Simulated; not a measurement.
# LaSe: pressure against volume per atom

Periodic Kohn-Sham DFT of a crystal at fixed atoms; pressure and stress are positive in compression; the energy is the free energy less that of spherical unpolarised free atoms; site moments are those in the method's own spheres, positive along +z. The results are calculated, by an electronic-structure code.

Cell of the first row (space group Fm-3m, No. 225):
```
CELL_PARAMETERS angstrom
0.00000 2.96230 2.96230
2.96230 0.00000 2.96230
2.96230 2.96230 0.00000
ATOMIC_POSITIONS crystal
La 0.00000 0.00000 0.00000
Se 0.50000 0.50000 0.50000
```

Settings of every row: method frozen-core PAW; functional PBEsol; relativity scalar; k mesh 7x7x7; filling fermi-dirac; smearing width 0.02 eV; wave cutoff 420 eV; paw set soft_2.

Atom start moment: 0 on all atoms.

Limits: PAW files made with PBE; no spin-orbit coupling on heavy atoms.

```csv
row,volume per atom (Å³),pressure (GPa)
1,25.994,4.144
2,26.547,?
3,27.1,0.514
4,27.377,-0.273
5,27.653,-1.017
6,27.93,-1.72
7,28.206,-2.384
8,28.759,-3.604
9,29.312,-4.694
```

Question: what pressure should row 2 give?

Worked fit of pressure. Take u = (V_r/V)^(2/3) − 1 with V_r = 27.791 Å³ an atom, which is twice the finite (Eulerian) strain; such expansions in the strain, on which the Birch-Murnaghan equation of state is built, carry the rest volume and the bulk modulus. The shown rows have u = 0.04557, 0.01693, 0.01006, 0.00332, -0.00332, -0.00983, -0.02257, -0.0349. Least squares give pressure = −1.3721 + 105.957 × u + 318.49 × u² + 277 × u³ GPa; a parabola predicts inner rows, each left out in turn, worse (root mean square 0.0042 against 0.00086 GPa). The rows lie off it by 0.000, 0.000, 0.001, 0.000, 0.000, -0.001, 0.000, 0.000. The pressure vanishes at u = 0.0125, or V = 27.28 Å³ an atom, and there the bulk modulus at fixed shape and fractions is B = −V dP/dV = (2/3)(1 + u) dP/du = 77 GPa. The withheld row has u = 0.031, so the fit gives −1.3721 + 105.957 × (0.031) + 318.49 × (0.031)² + 277 × (0.031)³ = 2.227 GPa.

The calculation gave 2.227 GPa. The fit meets it to the printed digit.

Cost: 9 timed runs behind this (inputs of 2 atoms) took 2.3 to 13 s of wall time each (median 3.9 s), on one thread of Arm Neoverse V1 or Intel Xeon 6975P-C (Granite Rapids). Launch command: `dft run input.yaml --threads 1 --pin off --max-ram 3072MiB --backend cpu --events-out ev --progress --plain --runs-dir out`. The hosts were shared, and the program was a development build.
